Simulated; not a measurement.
Runs of the unnamed code on CdTe. Symmetry: F-43m, No. 216, cubic system. The conventional cell has a = 6.410 Å, b = 6.410 Å, c = 6.410 Å, α = 90.00°, β = 90.00°, γ = 90.00°. Te (site symmetry -43m) has 4 Cd at 2.78 Å as nearest neighbours. Cd (site symmetry -43m) is surrounded by 4 Te at 2.78 Å.

```tsv
task	level	potentials or basis	spin	cell	k mesh	cutoff (eV)	smearing	basis error allowed	gap on the mesh (eV)	pressure (GPa)	relaxed volume (Å³/atom)
single point	LDA	all-electron LAPW, scalar-relativistic	off	the cell as VASP's run set it	7 × 7 × 7	260	gaussian 0.05 eV	0.001 eV/atom	0.61	0.0	-
band structure	PBEsol	all-electron LAPW, scalar-relativistic	off	as given	7 × 7 × 7	260	fermi-dirac 0.05 eV	0.001 eV/atom	0.76	1.7	-
relaxation of cell and atoms	revPBE+D4	all-electron LAPW, scalar-relativistic	off	relaxed	7 × 7 × 7	-	fermi-dirac 0.05 eV	0.001 eV/atom	0.84	0.0	(b)
band structure	r2SCAN	all-electron LAPW, scalar-relativistic	off	as given	7 × 7 × 7	260	fermi-dirac 0.05 eV	0.001 eV/atom	1.39	3.2	-
relaxation of cell and atoms	RPBE+D4	all-electron LAPW, scalar-relativistic	off	relaxed	7 × 7 × 7	-	fermi-dirac 0.05 eV	0.001 eV/atom	0.88	0.0	34.61
relaxation of cell and atoms	PBEsol	all-electron LAPW, scalar-relativistic	off	relaxed	7 × 7 × 7	-	fermi-dirac 0.05 eV	0.001 eV/atom	0.65	0.0	34.17
relaxation of cell and atoms	PBEsol+D4	all-electron LAPW, scalar-relativistic	off	relaxed	7 × 7 × 7	-	fermi-dirac 0.05 eV	0.001 eV/atom	0.71	0.0	33.41
Born charges	PBEsol	all-electron PAW datasets made for the crystal	off	as given	7 × 7 × 7	270	fixed	-	0.76	-	-
band structure	RPBE	all-electron LAPW, scalar-relativistic	off	as given	7 × 7 × 7	260	fermi-dirac 0.05 eV	0.001 eV/atom	1.03	6.0	-
band structure	LDA	all-electron LAPW, relativistic spinors	SOC, no magnetisation	as given	5 × 5 × 5	260	fermi-dirac 0.05 eV	0.001 eV/atom	0.32	0.1	-
relaxation of cell and atoms	LDA	all-electron LAPW, scalar-relativistic	off	relaxed	7 × 7 × 7	-	fermi-dirac 0.05 eV	0.001 eV/atom	0.61	0.0	(a)
relaxation of cell and atoms	BLYP+D3(BJ)	all-electron LAPW, scalar-relativistic	off	relaxed	7 × 7 × 7	-	fermi-dirac 0.05 eV	0.001 eV/atom	0.63	0.0	34.52
```

Fill in the values left out.

(a) 32.92; (b) 34.54.

Caveats: spin-orbit coupling is left out, which moves the levels of the heavy elements (some runs); an odd mesh through Γ misses points on the zone boundary, where band edges often lie (some runs); the program warned that the printed levels may be off, so bands, gaps and densities of states are rough (some runs).

A k mesh can miss the band edges, and rows without SOC leave out spin-orbit coupling on Cd, Te.

The runs don't all hold the same shells in valence.

Runs at the PBE level aren't shown here.

Timing: 12 timed runs behind this (inputs of 2 atoms) needed 15 to 74 s of wall time each (median 33 s), on one thread of Arm Neoverse V2 or Intel Xeon at 2.7 GHz. For example: LDA single point, 15 s; PBEsol band structure, 18 s; r2SCAN band structure, 21 s; PBEsol cell relaxation, 35 s; RPBE+D4 cell relaxation, 37 s; LDA band structure with spin-orbit coupling, 74 s. Launch command: `dft run input.yaml --threads 1 --pin off --max-ram 3072MiB --backend cpu --events-out ev --progress --plain --runs-dir out`. The times give a sense of scale, and aren't a controlled comparison. The hosts were shared, so the times are rough. The unnamed code was a development build.
